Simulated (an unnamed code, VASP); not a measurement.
# GaAs in VASP and in the unnamed code

```
CELL_PARAMETERS angstrom
3.99359 0.00000 0.00000
-1.99680 3.45855 0.00000
0.00000 0.00000 6.58611
ATOMIC_POSITIONS crystal
As 0.66667 0.33333 0.87402
As 0.33333 0.66667 0.37402
Ga 0.66667 0.33333 0.49998
Ga 0.33333 0.66667 0.99998
```

Measurements of this composition are mostly on another form, of space group No. 216.

Alike in both runs: task single point; functional PBE; k mesh 8 × 8 × 4; occupations gaussian, width 0.03 eV; no spin polarisation.

```csv
,VASP,unnamed code
version,VASP 6.6.1,unnamed code
potentials or method,"VASP PAW PBE potentials, release 64 (As, Ga_d)",unnamed-code PAW
plane-wave cutoff (eV),520,420
valence electrons in the cell,36,56
```

The unnamed code gave:

| Quantity | Value |
| --- | --- |
| gap on the k mesh at the Fermi level (eV) | 0.47 |
| least direct gap on the mesh (eV) | 0.47 |
| pressure (GPa) | 2.7 |
| largest component of the traceless stress (GPa) | 0.08 |
| rms of the force components (eV/Å) | 0.008 |

Problem. What did VASP give for the same quantities?

Solution. gap on the k mesh at the Fermi level (eV): 0.47; least direct gap on the mesh (eV): 0.47; pressure (GPa): 2.9; largest component of the traceless stress (GPa): 0.07; rms of the force components (eV/Å): 0.009.

Atom by atom the forces differ by 0.000 eV/Å (rms over components). With one functional, cell and mesh, what is left measures potentials, basis and numerics. The two sets of potentials don't hold the same shells in valence.

A k mesh can miss the band edges.

Cost of the runs:

|  | VASP | unnamed code |
| --- | --- | --- |
| wall time | not given | 6.7 s |
| run on | 1 core | 2 threads |
| processor | Intel Xeon Platinum 8375C (Ice Lake) | Intel Xeon at 2.5 GHz (Skylake/Cascade Lake) |
| launch command | `mpirun -np 1 vasp_std > vasp.out` | `dft run input.yaml --threads 2 --pin off --max-ram 5632MiB --backend cpu --events-out ev --progress --plain --runs-dir out` |

Each run was timed once on a shared host, so it is rough. A time includes anything else that the run computed. The unnamed code was a development build. These times show the scale of the cost.
